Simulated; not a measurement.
Input and command of a plane-wave DFT calculation:

```yaml
crystal:
  lattice:
    - [4.48731731, 0.0, 0.0]
    - [0.0, 4.48731731, 0.0]
    - [0.0, 0.0, 3.08996901]
  atoms:
    - { symbol: Rh, position: [0.0, 0.0, 0.0], spin: 1.0 }
    - { symbol: Rh, position: [0.5, 0.5, 0.5], spin: 1.0 }
    - { symbol: O, position: [0.30672618, 0.30672618, 0.0] }
    - { symbol: O, position: [0.19327382, 0.80672618, 0.5] }
    - { symbol: O, position: [0.80672618, 0.19327382, 0.5] }
    - { symbol: O, position: [0.69327382, 0.69327382, 0.0] }
basis:
  ecutwfc: 420
kpoints:
  mp_grid: { grid: [4, 4, 6] }
hamiltonian:
  xc: pbe
scf:
  occupations: { method: gaussian, width: 0.1 }
  lower_state_search: "off"
output:
  forces: true
  stress: true
  eigenvalues: true
  populations: true
magnetization:
  spin_polarized: true
```

```bash
dft run input.yaml --threads 1 --pin off --max-ram 2560MiB --backend cpu --events-out ev --progress --plain --runs-dir out
```

Processor: Arm Neoverse V2, 1 thread, on a host shared with other jobs.

Task: Estimate time, memory and problem size.

Result: About 10 s on 1 thread of Arm Neoverse V2, with other jobs on the host, peak memory 0.42 GiB. It solves 36 bands at 24 k points (the mesh reduced by the symmetry that the task leaves, which can be less than the crystal's) with about 1219 plane waves, in 17 SCF iterations.
